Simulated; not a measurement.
## CsPbF₃: how the free axis answers a strain

CsPbF₃, Pm-3m, a = 4.905 Å. The structure is a COD entry; whether it is the stable form wasn't checked. The program: PBE, PAW, 420 eV, Γ-centred 6×6×6 mesh on 5 atoms, Gaussian smearing 0.02 eV; no spin polarisation. Series: biaxial strain in the a-b plane, c and atoms relaxed; x is the strain in per cent. y is the change of c in per cent of 4.905 Å.

| x (%) | y (%) |
| --- | --- |
| -3.0 | ? |
| -2.0 | 1.06 |
| -1.0 | 0.52 |
| 0.0 | 0.00 |
| 1.0 | -0.45 |
| 2.0 | -0.86 |
| 3.0 | -1.25 |

Q: Fit y = c1 x + c2 x² to the other rows, say what c1 measures, and predict the missing y.

A: Least squares on the rows shown. y = −0.4836 x + 0.02328 x². With no stress along c, c1 = −2C12/C11 = -0.484. At x = -3.0 the fit asked for gives 1.66 %. The run gave 1.65 %, so the fit is 0.01 % too high, within the rms miss on the fitted rows (0.01 %).

Spin–orbit coupling is left out, which can shift energies with elements as heavy as these.

Symmetry holds off the tilts and polar distortions that many cubic perovskites undergo.

Cost: 14 of the runs behind this (inputs of 5 atoms) needed 3.7 to 24 s of wall time each (median 9.4 s), on one thread of Intel Xeon Platinum 8488C (Sapphire Rapids) or Intel Xeon Platinum 8559C (Emerald Rapids). The hosts were shared, and the program was a development build.
